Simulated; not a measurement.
RhPb:

```
Pb Rh
1.0
     5.67800    0.00000    0.00000
    -2.83900    4.91729    0.00000
     0.00000    0.00000    4.42800
Pb Rh
3 3
Direct
  0.00000 0.00000 0.00000
  0.66667 0.33333 0.50000
  0.33333 0.66667 0.50000
  0.00000 0.50000 0.00000
  0.50000 0.50000 0.00000
  0.50000 0.00000 0.00000
```

* Program: an electronic-structure code
* Task: relaxation of cell and atoms
* Functional: LDA
* Potentials or basis: built-in PAW
* Cutoff: 420 eV (not typed: the program's choice for these potentials)
* k mesh: 6 × 6 × 6
* Occupations: fermi-dirac, width 0.05 eV
* Spin: no spin polarisation

At the start: volume 20.61 Å³/atom.

Task: How do energy, volume and symmetry change on relaxing?

Result: It ends after 4 steps and the volume is 20.07 Å³/atom (-2.6 %); space group P6/mmm (No. 191, to 0.05 Å).

Step by step:
```csv
step,energy change (eV),largest force (eV/Å),volume (Å³)
1,0.0000,0.0000,123.63
2,-0.0374,0.0000,120.72
3,-0.0379,0.0000,120.40
4,-0.0372,0.0000,120.40
```

Final structure:
```
Pb Rh
1.0
     5.61864    0.00000    0.00000
    -2.80932    4.86588    0.00000
     0.00000    0.00000    4.40388
Pb Rh
3 3
Direct
  0.00000 0.00000 0.00000
  0.66667 0.33333 0.50000
  0.33333 0.66667 0.50000
  0.00000 0.50000 0.00000
  0.50000 0.50000 0.00000
  0.50000 0.00000 0.00000
```

Caveat: the plane-wave basis is chosen anew once the cell has moved, so the energies of steps on either side of that aren't comparable; the PAW data sets come from PBE, with cores solved anew for the run's functional, which leaves a small shift of forces and pressure.

Cost: the LDA cell relaxation behind this (6 atoms in its input) took 42 s on 2 threads of Arm Neoverse V2, with a peak memory of 0.48 GiB. Launch command: `dft run input.yaml --threads 2 --pin off --max-ram 5632MiB --backend cpu --events-out ev --progress --plain --runs-dir out`. The host was shared, so the time is rough. The program was a development build.
